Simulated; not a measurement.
# BN: stiffness from a series of strains

```xyz
2
Lattice="0.0000 1.8075 1.8075 1.8075 0.0000 1.8075 1.8075 1.8075 0.0000" Properties=species:S:1:pos:R:3 pbc="T T T"
B     0.0000    0.0000    0.0000
N     2.7113    2.7113    2.7113
```

Atoms are numbered in the order listed.

The cell comes from COD entry 9008834, which wasn't checked; take it as a given geometry.

Method: DFT, PBEsol, all-electron LAPW, scalar-relativistic.

Settings: a Γ-centred 13×13×13 k mesh, Fermi–Dirac smearing of 0.03 eV, basis error target 1 meV/atom, no spin polarisation.

The strain is applied along the Cartesian axes of the cell as listed (γ is the engineering shear, twice εxy = εyz = εzx). Fractional coordinates are held (clamped ions).

σ is the change of stress from the unstrained cell, whose pressure is -2.93 GPa (positive in compression); in σ tension is positive, so slopes are stress–strain coefficients at that pressure.

Only quantities that a quadratic follows smoothly over the whole series are listed; rougher ones are left out.

| γ | σxy (GPa) |
| --- | --- |
| -0.0300 | -13.97 |
| -0.0200 | -9.21 |
| -0.0100 | -4.55 |
| 0.0000 | 0.00 |
| 0.0200 | 8.83 |
| 0.0300 | 13.12 |

Question: Fit the series and read off the stiffness at zero strain.

Answer: Least-squares fits y = p0 + p1 x + p2 x² to the rows give σxy (GPa): p1 = 451, p2 = -480. So C44 (clamped ions) = 451 GPa.

Question: One run, at γ = 0.0100, is withheld. Predict its row.

Answer: The fits give 4.47; the run gave 4.46.

Timing: 7 timed runs behind this (inputs of 2 atoms) took 6.5 to 16 s of wall time each (median 13 s), on one thread of Intel Xeon 6975P-C (Granite Rapids). Launch command: `dft run input.yaml --threads 1 --pin off --max-ram 3072MiB --backend cpu --events-out ev --progress --plain --runs-dir out`. The hosts were shared with other jobs. The program was a development build.
